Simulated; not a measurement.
The system is HfCo.

```
Hf Co
1.0
     3.16400    0.00000    0.00000
     0.00000    3.16400    0.00000
     0.00000    0.00000    3.16400
Hf Co
1 1
Direct
  0.50000 0.50000 0.50000
  0.00000 0.00000 0.00000
```

Base run:

```yaml
Program: an electronic-structure code
Functional: PBEsol
Potentials_or_basis: all-electron LAPW, scalar-relativistic
Cutoff: 272 eV (chosen from the basis error)
Basis_error_allowed: 0.001 eV/atom
k_mesh: 8 × 8 × 8
Occupations: gaussian, width 0.1 eV
Spin: collinear spin, ferromagnetic start
Starting_moments: "[0.0, 2.0] μB"
```

Its results: band gap on the k mesh none (metal or under the smearing width); pressure -6.0 GPa; net moment 0.90 μB per cell; site moments Hf -0.07; Co +1.03 μB.

Task: The run is repeated on the same cell with these changes: functional from PBEsol to PBE. What comes out?

Result: Band gap on the k mesh none (metal or under the smearing width); pressure 1.0 GPa; net moment 0.94 μB per cell; site moments Hf -0.09; Co +1.10 μB.

PBE binds less tightly than PBEsol, so the same cell stands under more pressure.

Wall times with 2 atoms in the input: PBEsol single point, 18 s; PBE single point, 19 s. They ran on 2 threads of Arm Neoverse V2. Each time covers all that its run computed. The hosts were shared, and the program was a development build.
